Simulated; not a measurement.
# CrN: computed properties

Level of theory: DFT PBE, scalar-relativistic, plane waves, PAW.

Cutoff 420 eV; k points 18×18×18 on the computed 2-atom cell (Γ-centred); Gaussian smearing, width 0.10 eV; collinear spin from starting moments 2.34 0 μB.

The structure is relaxed at this level of theory with its symmetry kept.

```
CELL_PARAMETERS angstrom
0.00000 2.07318 2.07318
2.07318 0.00000 2.07318
2.07318 2.07318 0.00000
ATOMIC_POSITIONS crystal
Cr 0.00000 0.00000 0.00000
N 0.50000 0.50000 0.50000
```

**Question.** Formation energy from the elements' standard states (uncorrected)?

**Answer.** -0.328 eV/atom.

**Question.** Density of states at the Fermi level?

**Answer.** 4.32 states/eV per cell.

**Question.** Löwdin character within 0.5 eV of the Fermi level?

**Answer.** Cr 3d 77 %, N 2p 20 %.

**Question.** Bulk modulus?

**Answer.** 197 GPa.

**Question.** Its pressure derivative?

**Answer.** 2.0.

**Question.** Bader charges (e)?

**Answer.** Cr (1 in the cell) 1.49, N (1 in the cell) -1.49.

**Question.** Total moment?

**Answer.** 2.47 μB per cell.

**Question.** Site moments (μB; atoms counted from 1 over the whole cell)?

**Answer.** Cr (atom 1) 2.13.

Only this magnetic start was tried.

Cost: 11 of the runs behind this (inputs of 2 atoms) took 4 to 35 s of wall time each (median 11 s), on one thread of Arm Neoverse V1 (where recorded). Of these: PBE single point (7 runs), 9.7 to 12 s each; PBE cell relaxation, 35 s. The times give a sense of scale, and aren't a controlled comparison. Some hosts were shared, and the program was a development build.
